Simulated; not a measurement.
Runs of the program on Si. It takes space group P6/mmm (No. 191, hexagonal). Conventional cell: a = 2.621 Å, b = 2.621 Å, c = 2.466 Å, α = 90.00°, β = 90.00°, γ = 120.00°. Si (site symmetry 6/mmm) is surrounded by 8 Si at 2.47 to 2.62 Å. This isn't the form of Si at room conditions, which is diamond.

```tsv
task	level	potentials or basis	cell	k mesh	cutoff (eV)	smearing	basis error allowed	gap on the mesh (eV)	pressure (GPa)
band structure	r2SCAN	all-electron LAPW, scalar-relativistic	as given	12 × 12 × 11	189	fermi-dirac 0.05 eV	0.001 eV/atom	-	(a)
single point	PBEsol	all-electron PAW datasets made for the crystal	as given	8 × 8 × 8	200	fermi-dirac 0.05 eV	-	none	0.9
single point	PBEsol	all-electron LAPW, scalar-relativistic	as given	12 × 12 × 11	189	gaussian 0.05 eV	0.001 eV/atom	none	0.5
band structure	PBEsol	all-electron LAPW, non-relativistic	as given	12 × 12 × 11	189	fermi-dirac 0.05 eV	0.001 eV/atom	-	0.5
single point	PBE0	all-electron PAW datasets made for the crystal	as given	8 × 8 × 8	220	fermi-dirac 0.05 eV	-	none	-
band structure	LDA	all-electron LAPW, scalar-relativistic	as given	12 × 12 × 11	190	fermi-dirac 0.05 eV	0.001 eV/atom	-	-1.0
relaxation of the atoms	PBEsol	all-electron LAPW, scalar-relativistic	atoms relaxed from: cell strained at random at fixed volume	12 × 12 × 11	-	fermi-dirac 0.1 eV	0.001 eV/atom	-	0.8
```

Alike in all rows: no spin polarisation.

Fill in the values left out.

(a) 1.9.

Caveats: the k mesh is thin for a metal, which can move the energy by tens of meV per atom (some runs).

A k mesh can miss the band edges.

A gap of «none» marks a metal or a gap under the smearing width.

Not every run made on this cell is shown here.

Wall-clock times: PBEsol single point (2 runs), 0.67 to 4.3 s each on 1 to 2 threads; PBEsol band structure, 3 s on one thread; LDA band structure, 4.6 s on one thread; r2SCAN band structure, 10 s on one thread; PBE0 single point, 13 s on 2 threads; PBEsol relaxation, 15 s on one thread. They ran on various AMD EPYC, Arm Neoverse and Intel Xeon processors. This isn't a like-for-like benchmark. The hosts were shared, and the program was a development build.
